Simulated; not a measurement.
# Sb: the effect of functional

Sb:

```
CELL_PARAMETERS angstrom
-1.84605 1.84605 1.84605
1.84605 -1.84605 1.84605
1.84605 1.84605 -1.84605
ATOMIC_POSITIONS crystal
Sb 0.00000 0.00000 0.00000
```

This isn't the form of Sb at room conditions, which is rhombohedral.

The cell isn't the ideal one: volume scaled by 0.96.

Alike in all runs:

- Program: an electronic-structure code
- Task: single point
- Potentials or basis: all-electron LAPW, scalar-relativistic
- Basis error allowed: 0.001 eV/atom
- k mesh: 10 × 10 × 10
- Occupations: fermi-dirac, width 0.05 eV
- Spin: no spin polarisation

```tsv
functional	cutoff	pressure (GPa)
LDA	179 eV (chosen from the basis error)	1.7
PBEsol	178 eV (chosen from the basis error)	3.0
r2SCAN	178 eV (chosen from the basis error)	?
```

Question: What does the run with functional r2SCAN give?

Answer: Pressure 5.7 GPa.

Time and hardware: 3 timed runs behind this took 1.2 to 1.8 s of wall time each, on one thread of AMD EPYC 9R45 (Zen 5). The hosts were shared with other jobs. The program was a development build.
